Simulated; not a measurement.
**ZrGeSe under strain**

Computed with an electronic-structure code, DFT PBEsol, scalar-relativistic, plane waves, PAW. Run with 420 eV cutoff, 10×10×4 k-mesh, Gaussian smearing of 0.10 eV, no spin polarisation.

Reference structure (relaxed):

```yaml
crystal:
  lattice:
    - [3.68056, 0.00000, 0.00000]
    - [0.00000, 3.68056, 0.00000]
    - [0.00000, 0.00000, 8.26831]
  atoms:
    - { symbol: Zr, position: [0.00000, 0.50000, 0.26310] }
    - { symbol: Zr, position: [0.50000, 0.00000, 0.73690] }
    - { symbol: Ge, position: [0.00000, 0.00000, 0.00000] }
    - { symbol: Ge, position: [0.50000, 0.50000, 0.00000] }
    - { symbol: Se, position: [0.00000, 0.50000, 0.61995] }
    - { symbol: Se, position: [0.50000, 0.00000, 0.38005] }
```

Deformation: uniaxial strain along c, with the lengths of a and b and the atoms relaxed and the angles held, all within the symmetry that the strain leaves. Energies are extrapolated to zero smearing.

```csv
strain (%),ΔE (meV/atom),a (Å),b (Å),c (Å)
-4.5,22.4,3.724,3.724,7.896
-3.0,9.4,3.709,3.709,8.020
-1.5,2.2,3.695,3.695,8.144
+0.0,0.0,3.681,3.681,8.268
+1.5,1.6,3.666,3.666,8.392
+3.0,5.8,3.652,3.652,8.516
+4.5,11.8,3.639,3.639,8.640
```

**Question.** What stiffness (1/V) d²E/dε² at zero strain does a cubic fit over all points give?

**Answer.** A cubic fit gives (1/V) d²E/dε² = 145 GPa at zero strain (Young's modulus along this axis, angles held).

**Question.** How does the free axis a answer a small strain?

**Answer.** Between the innermost points its strain is -0.26 times the applied one.

Wall-clock times with 6 atoms in the input, where recorded: PBEsol single point, 23 s on one thread of Arm Neoverse V1; PBEsol cell relaxation (6 runs), 84 s to 2.5 min each on one thread of Arm Neoverse V2. Launch command: `dft run input.yaml --threads 1 --pin off --max-ram 2560MiB --backend cpu --events-out ev --progress --plain --runs-dir out`. Each time covers all that its run computed. The hosts were shared, and the program was a development build.
